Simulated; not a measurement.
Crystal: VRu.

```
Ru V
1.0
     2.99000    0.00000    0.00000
     0.00000    2.99000    0.00000
     0.00000    0.00000    2.99000
Ru V
1 1
Direct
  0.00000 0.00000 0.00000
  0.50000 0.50000 0.50000
```

Base run:

```yaml
Program: an electronic-structure code
Functional: PBEsol
Potentials_or_basis: all-electron LAPW, scalar-relativistic
Cutoff: 280 eV
Density_cutoff: 1121 eV
Basis_error_allowed: 0.001 eV/atom
k_mesh: 9 × 9 × 9
Occupations: fermi-dirac, width 0.05 eV
Spin: collinear spin, ferromagnetic start
Starting_moments: "[1.0, 2.0] μB"
```

Its results: pressure -4.7 GPa; net moment 0.41 μB per cell.

Task: The run is repeated on the same cell with these changes: functional from PBEsol to LDA. What comes out?

Result: Pressure -11.1 GPa; net moment 0.00 μB per cell.

LDA binds more tightly than PBEsol, so the same cell stands under less pressure.

Not every run made on this cell is shown here.

Wall-clock times with 2 atoms in the input: PBEsol single point, 17 s; LDA band structure, 68 s. They ran on 2 threads of Arm Neoverse V1. This isn't a like-for-like benchmark. The hosts were shared, so the times are rough. The program was a development build.
